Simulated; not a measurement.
# Ta2C: the effect of functional

The system is Ta2C.

```
CELL_PARAMETERS angstrom
3.14677 0.00000 0.00000
-1.57339 2.72518 0.00000
0.00000 0.00000 5.01149
ATOMIC_POSITIONS crystal
Ta 0.66667 0.33333 0.74799
Ta 0.33333 0.66667 0.25201
C 0.00000 0.00000 0.00000
```

The cell isn't the ideal one: volume scaled by 1.04.

Alike in all runs:

- Program: an electronic-structure code
- Task: single point
- Potentials or basis: all-electron LAPW, scalar-relativistic
- Basis error allowed: 0.002 eV/atom
- k mesh: 10 × 10 × 6
- Occupations: fermi-dirac, width 0.05 eV
- Spin: no spin polarisation

```tsv
functional	cutoff	pressure (GPa)	largest force (eV/Å)
LDA	307 eV (chosen from the basis error)	?	?
PBEsol	306 eV (chosen from the basis error)	-13.1	0.32
r2SCAN	307 eV (chosen from the basis error)	-9.4	0.08
```

Q: What does the run with functional LDA give?

A: Pressure -17.9 GPa; largest force 0.46 eV/Å.

Run times: 3 timed runs behind this (inputs of 3 atoms) took 26 to 33 s of wall time each, on 2 threads of Arm Neoverse V1 or Arm Neoverse V2. The hosts were shared, and the program was a development build.
